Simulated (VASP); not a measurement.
Runs of VASP 6.6.1 on KPH2O4. The structure is orthorhombic, space group Fdd2 (No. 43). The conventional cell has a = 10.440 Å, b = 10.530 Å, c = 6.900 Å, α = 90.00°, β = 90.00°, γ = 90.00°. K (site symmetry 2) is surrounded by 8 O at 2.78 to 2.92 Å and 2 H at 3.20 Å. Around H (site symmetry 1) lie 1 O at 1.07 Å. Around P (site symmetry 2) lie 4 O at 1.52 to 1.56 Å. O (site symmetry 1) has 1 H at 1.07 Å as nearest neighbours. Around O (site symmetry 1) lie 1 H at 1.43 Å and 1 P at 1.52 Å. Measurements of this composition are mostly on another form, of space group No. 122.

| task | level | potentials or basis | cell | gap on the mesh (eV) | pressure (GPa) | largest force (eV/Å) |
| --- | --- | --- | --- | --- | --- | --- |
| electric field gradients | PBE | VASP PAW PBE potentials, release 64 (K_sv, H, P, O) | as given | 5.66 | 3.9 | 1.34 |
| electric field gradients | r2SCAN | VASP PAW PBE potentials, release 64 (K_sv, H, P, O) | as given | 6.33 | -2.3 | 0.74 |
| electric field gradients | LDA | VASP PAW LDA potentials, release 64 (K_sv, H, P, O) | as given | 5.38 | (b) | 1.27 |
| single point | PBE | VASP PAW PBE potentials, release 64 (K_sv, H, P, O) | ions relaxed at fixed cell | 5.74 | (a) | 0.11 |

Alike in all rows: no spin polarisation; k mesh 5 × 5 × 5; cutoff (eV) 520; smearing fermi-dirac 0.02 eV.

Question: Fill in the values left out.

Answer: (a) 2.2; (b) -2.1.

Caveats: an odd mesh through Γ misses points on the zone boundary, where band edges often lie; forces of over 1 eV/Å show positions far from the minimum, so gaps and moduli don't describe the material at rest (some runs); the PAW data sets were made with another functional, which shifts forces and pressure a little (some runs).

Time and hardware: 4 timed runs behind this (inputs of 16 atoms) took 6.7 to 24 min of wall time each, on one MPI rank of AMD EPYC 9R45 (Zen 5). Of these: PBE single point, 7 min. Launch command: `mpirun -np 1 vasp_std > vasp.out`. The hosts were shared, so the times are rough.
